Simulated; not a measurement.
Input of a run:

The input input:

```
crystal:
  lattice:
    - [2.842, 0.0, 0.0]
    - [0.0, 2.842, 0.0]
    - [0.0, 0.0, 3.809]
  atoms:
    - { symbol: Rh, position: [0.5, 0.5, 0.5] }
    - { symbol: Nb, position: [0.0, 0.0, 0.0] }
hamiltonian:
  xc: r2scan50
  pseudopotentials: { kind: paw }
kpoints:
  mp_grid: { grid: [5, 5, 4] }
scf:
  occupations: { method: fermi_dirac, width: 0.05 }
output:
  forces: true
  stress: true
  eigenvalues: true
  write_density: true
  write_potential: true
  elf: true
  volumetric_format: npy
```

**Question.** Estimate the band gap on the k mesh.

**Answer.** None (metal or under the smearing width).

**Question.** What does it give for the pressure?

**Answer.** -5.6 GPa.

Stress tensor (GPa, compression positive):
```
-5.81  0.00  0.00
 0.00 -5.81  0.00
 0.00  0.00 -5.25
```

Caveat: the k mesh is coarse (spacing up to 0.44 Å⁻¹), so the values aren't converged, least of all with exact exchange; the PAW data sets come from PBE, with cores solved anew for the run's functional, which leaves a small shift of forces and pressure; the thresholds are loose for stress.

Time and hardware: the r2SCAN50 single point behind this (2 atoms in its input) took 29 s (wall time) on one NVIDIA H100 GPU, with 2 threads of AMD EPYC 7R13 (Zen 3). The host was shared, so the time is rough. The program was a development build.
